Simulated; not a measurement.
# How the vibrations of ScPt change with volume

These are results of an electronic-structure code, DFT LDA, scalar-relativistic, plane waves, PAW, not measurements. Settings: 420 eV plane-wave cutoff, Γ-centred 14×14×14 mesh, Fermi-Dirac smearing of 0.15 eV. No spin polarisation. Phonons by linear response, acoustic sum rule imposed.

The cell, relaxed at this level:
```cif
data_structure
_symmetry_space_group_name_H-M 'P 1'
_symmetry_Int_Tables_number 1
_cell_length_a 3.2296
_cell_length_b 3.2296
_cell_length_c 3.2296
_cell_angle_alpha 90.000
_cell_angle_beta 90.000
_cell_angle_gamma 90.000
_cell_volume 33.69
loop_
_atom_site_label
_atom_site_type_symbol
_atom_site_fract_x
_atom_site_fract_y
_atom_site_fract_z
_atom_site_occupancy
Sc1 Sc 0.50000 0.50000 0.50000 1
Pt1 Pt 0.00000 0.00000 0.00000 1
```

In a metal, frequencies depend on the k mesh and the smearing, soft modes most. Spin–orbit coupling is left out, which can shift energies with elements as heavy as these.

Cells at 0.98 and 1.02 times the equilibrium volume were relaxed in shape and atoms as far as symmetry leaves them free; γ = −d ln ν / d ln V, modes matched by rank.

(1) Give the optical frequencies at Γ (cm⁻¹) at the three volumes and the mode Grüneisen parameters.

(2) What pressures hold the two strained cells, and what bulk modulus follows?

## Answers

(1)
| 0.98 V | V | 1.02 V | γ | degeneracy |
| --- | --- | --- | --- | --- |
| 185 | 174 | 163 | 3.04 | 3 |

(2) 3.43 GPa at 0.98 V and -3.08 GPa at 1.02 V, so B = −dP/d ln V ≈ 163 GPa.

Wall time of the runs, where recorded: LDA single point (2 runs, 2 atoms), 3.7 to 5 s each; LDA cell relaxation (2 atoms), 13 s; LDA phonon run (3 runs), 38 to 53 s each. They ran on one thread of Arm Neoverse V1 or Arm Neoverse V2. Launch command: `dft run input.yaml --threads 1 --pin off --max-ram 3072MiB --backend cpu --events-out ev --progress --plain --runs-dir out`. Each time covers all that its run computed. The hosts were shared, and the program was a development build.
